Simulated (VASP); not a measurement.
# TaSe2: single point with PBE

Crystal: TaSe2.

```
Ta Se
1.0
     1.73590    1.00222    6.73927
    -1.73590    1.00222    6.73927
     0.00000   -2.00445    6.73927
Ta Se
1 2
Direct
  0.99994 0.99994 0.99994
  0.58417 0.58417 0.58417
  0.74889 0.74889 0.74889
```

Measurements of this composition are mostly on another form, of space group No. 194.

```json
{
  "Program": "VASP 6.6.1",
  "Task": "single point",
  "Functional": "PBE",
  "Potentials or basis": "VASP PAW PBE potentials, release 64 (Ta_pv, Se)",
  "Cutoff": "520 eV",
  "k mesh": "9 × 9 × 9",
  "Occupations": "fermi-dirac, width 0.05 eV",
  "Spin": "no spin polarisation"
}
```

* Pressure: 1.0 GPa
* Largest force: 0.159 eV/Å
* Band gap on the k mesh: none (metal or under the smearing width)

Forces on the atoms (eV/Å):
```
Ta   0.000  0.000 -0.010
Se   0.000  0.000 -0.149
Se   0.000  0.000  0.159
```

Stress tensor (GPa, compression positive):
```
0.61 0.00 0.00
0.00 0.61 0.00
0.00 0.00 1.71
```

Levels at points of the mesh, in eV from the Fermi level:
```
           k point  band 9  band 10  band 11  band 12  band 13  band 14
(0.00, 0.00, 0.00)   -0.94    -0.94    -0.49     0.42     3.13     3.13
```

Wall time 5 min on 1 thread of Intel(R) Xeon(R) 6975P-C (Granite Rapids) (shared host), peak memory 0.43 GiB.

Spin-orbit coupling is left out, which matters for the levels of Ta.
